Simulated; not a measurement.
**Telling polymorphs of Cs3HSe2O8 apart by 2H**

Computed with an electronic-structure code: DFT, PBE, plane waves and PAW, scalar-relativistic, 420 eV cutoff. Q(2H) = 2.858 mb, I = 1. The cells come from the Materials Project (computed, not necessarily observed phases), with the atoms as given. Forces reach 0.3 eV/Å in them. Spin–orbit coupling is left out, which moves gradients at and beside heavy atoms (Cs) by some per cent and at some sites by far more.

**Question.** A calculated 2H parameter set reads: |C_Q| = 0.084 MHz, η = 0.35. Which structure does it belong to?
A.
Cs3HSe2O8
```cif
data_Cs3HSe2O8
_symmetry_space_group_name_H-M 'Cm'
_symmetry_Int_Tables_number 8
_cell_length_a 11.1341
_cell_length_b 6.5278
_cell_length_c 8.6716
_cell_angle_alpha 90.000
_cell_angle_beta 111.969
_cell_angle_gamma 90.000
loop_
_atom_site_label
_atom_site_type_symbol
_atom_site_symmetry_multiplicity
_atom_site_Wyckoff_symbol
_atom_site_fract_x
_atom_site_fract_y
_atom_site_fract_z
Cs1 Cs 2 a 0.9992 0.0000 0.9955
Cs2 Cs 2 a 0.8026 0.0000 0.3924
Cs3 Cs 2 a 0.1983 0.0000 0.6114
H H 2 a 0.4805 0.0000 0.0025
Se5 Se 2 a 0.5727 0.0000 0.7683
Se6 Se 2 a 0.4289 0.0000 0.2380
O7 O 2 a 0.6029 0.0000 0.9774
O8 O 2 a 0.3900 0.0000 0.0204
O9 O 4 b 0.5146 0.2121 0.3072
O11 O 4 b 0.4860 0.7886 0.6894
O13 O 2 a 0.7118 0.0000 0.7381
O14 O 2 a 0.2869 0.0000 0.2578
```
B.
Cs3HSe2O8
Space group C2/m (No. 12); a = 11.0885, b = 6.5125, c = 8.6807 Å, β = 111.82°.

| site | Wyckoff | site symmetry | x | y | z |
| --- | --- | --- | --- | --- | --- |
| Cs1 | 4i | m | 0.8020 | 0.0000 | 0.3901 |
| Cs3 | 2a | 2/m | 0.0000 | 0.0000 | 0.0000 |
| H | 2b | 2/m | 0.5000 | 0.0000 | 0.0000 |
| Se | 4i | m | 0.5711 | 0.0000 | 0.7659 |
| O7 | 4i | m | 0.7129 | 0.0000 | 0.7424 |
| O9 | 4i | m | 0.6030 | 0.0000 | 0.9779 |
| O11 | 8j | 1 | 0.4851 | 0.7877 | 0.6907 |

**Answer.** A. Cs3HSe2O8 in Cm gives |C_Q| = 0.084 MHz, η = 0.35; there H has 1 O at 1.08 Å; also 1 O at 1.46 Å. Cs3HSe2O8 in C2/m gives |C_Q| = 0.024 MHz, η = 0.93; there H has 2 O at 1.23 Å, angle 180°.

Of two timed runs behind this (inputs of 14 atoms), the shorter took 31 s of wall time and the longer 52 s, on one thread of Arm Neoverse V1 or Arm Neoverse V2. Launch command: `dft run input.yaml --threads 1 --pin off --max-ram 2560MiB --backend cpu --events-out ev --progress --plain --runs-dir out`. The hosts were shared, and the program was a development build.
